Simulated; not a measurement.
Crystal: NiPt.

```xyz
2
Lattice="1.3536 0.7815 4.2296 -1.3536 0.7815 4.2296 0.0000 -1.5630 4.2296" Properties=species:S:1:pos:R:3 pbc="T T T"
Pt    0.0000    0.0000    6.3445
Ni    0.0000    0.0000    0.0000
```

The cell comes from a database or a generator and needn't be the stable form of this composition.

Base run:

- Program: an electronic-structure code
- Functional: PBEsol
- Potentials or basis: built-in PAW
- Cutoff: 420 eV (not typed: the program's choice for these potentials)
- k mesh: 10 × 10 × 10
- Occupations: fermi-dirac, width 0.05 eV
- Spin: collinear spin, ferromagnetic start
- Starting moments: [0.0, 1.5] μB
- Fixed moment: 1.5 μB

Its results: pressure -5.5 GPa; site moments Pt +0.53; Ni +0.99 μB.

Question: The run is repeated on the same cell with these changes: fixed moment from 1.5 μB to 1.2 μB; moments at the start from [0.0, 1.5] to [0.0, 1.2]. What comes out?

Answer: Pressure -6.6 GPa; site moments Pt +0.35; Ni +0.88 μB.

Caveats: the total moment is fixed, so each spin has its own Fermi level; the PAW data sets come from PBE, with cores solved anew for the run's functional, which leaves a small shift of forces and pressure; the thresholds are loose for stress.

Time and hardware: of two timed runs behind this (PBEsol single point; inputs of 2 atoms), the shorter took 4.4 s of wall time and the longer 5.6 s, on 2 threads of AMD EPYC 7R13 (Zen 3). The hosts were shared, so the times are rough. The program was a development build.
